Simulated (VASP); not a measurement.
The system is In2Au.

```xyz
3
Lattice="0.0000 3.2510 3.2510 3.2510 0.0000 3.2510 3.2510 3.2510 0.0000" Properties=species:S:1:pos:R:3 pbc="T T T"
Au    0.0000    0.0000    0.0000
In    4.8765    4.8765    4.8765
In    1.6255    1.6255    1.6255
```

```yaml
Program: VASP 6.6.1
Task: relaxation of cell and atoms
Functional: BEEF-vdW
Potentials_or_basis: VASP PAW PBE potentials, release 64 (Au, In_d)
Cutoff: 600 eV
k_mesh: 7 × 7 × 7
Occupations: fermi-dirac, width 0.05 eV
Spin: no spin polarisation
```

At the start: pressure 8.7 GPa; volume 22.91 Å³/atom.

Q: How do energy, volume and symmetry change on relaxing?

A: Over 5 steps the energy falls by 83.1 meV/atom and the volume is 26.37 Å³/atom (+15.1 %); space group Fm-3m (No. 225, to 0.05 Å).

Step by step:
| step | energy change (eV) | largest force (eV/Å) | pressure (GPa) | volume (Å³) |
| --- | --- | --- | --- | --- |
| 1 | 0.0000 | 0.0000 | 8.74 | 68.72 |
| 2 | -0.2371 | 0.0000 | -1.35 | 81.91 |
| 3 | -0.2494 | 0.0000 | 0.11 | 79.10 |
| 4 | -0.2494 | 0.0000 | -0.12 | 79.32 |
| 5 | -0.2494 | 0.0000 | 0.02 | 79.11 |

Final structure:
```yaml
crystal:
  lattice:
    - [0.00000, 3.40720, 3.40720]
    - [3.40720, 0.00000, 3.40720]
    - [3.40720, 3.40720, 0.00000]
  atoms:
    - { symbol: Au, position: [0.00000, 0.00000, 0.00000] }
    - { symbol: In, position: [0.75000, 0.75000, 0.75000] }
    - { symbol: In, position: [0.25000, 0.25000, 0.25000] }
```

Caveat: the volume moved by over 15 % at a fixed basis, so the end points are rough; the PAW data sets were made with another functional, which shifts forces and pressure a little; the volume moved by +15 % from the deposited cell, more than functionals usually miss.

Time and hardware: the BEEF-vdW cell relaxation behind this (3 atoms in its input) took 7.2 min of wall time on one MPI rank of Intel Xeon 6975P-C (Granite Rapids). Launch command: `mpirun -np 1 vasp_std > vasp.out`. The host was shared with other jobs.
